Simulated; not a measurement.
NaF (Fm-3m) from a database structure, relaxed with r2SCAN: it is cubic, Fm-3m (No. 225); a = 4.594 Å in the conventional setting, 12.12 Å³ an atom. Around Na lie 6 F at 2.30 Å; around F lie 6 Na at 2.30 Å. One-shot G0W0@PBE in a plane-wave code on a 6×6×6 mesh (contour deformation, no spin-orbit coupling), from a PBE gap of 6.456 eV over the mesh points (the G0W0 gap is direct on the mesh); the number N of bands summed and the screening cutoff rise together. Spin-unpolarised throughout; all numbers are computed.

```csv
N,cutoff (eV),1000/N,G0W0 gap (eV)
80,120,12.500,10.530
187,220,5.348,10.762
```

Task: Lay a straight line in 1000/N through these rows.

Result: The slope is -0.0324 eV per unit of 1000/N and the intercept 10.935 eV.

Task: Predict the gap at N = 338 (300 eV).

Result: 10.935 + (-0.0324) × 2.959 = 10.839 eV; the run gives 10.861 eV, +0.022 eV from the line.

Task: With that run's result added, what limit do the last two rows suggest?

Result: Their slope is (10.861 − 10.762)/(2.959 − 5.348) = -0.0414, which meets 1/N = 0 at 10.98 eV, against 10.935 eV from the first line. The slope steepens, so 1/N isn't yet asymptotic and the true limit probably lies higher still; the k mesh isn't extrapolated.

Run times: 3 timed runs behind this (inputs of 2 atoms) needed 5.2 to 11 s of wall time each, on one NVIDIA H100 GPU, with 4 threads of AMD EPYC 7R13 (Zen 3). The hosts were shared, and the program was a development build.
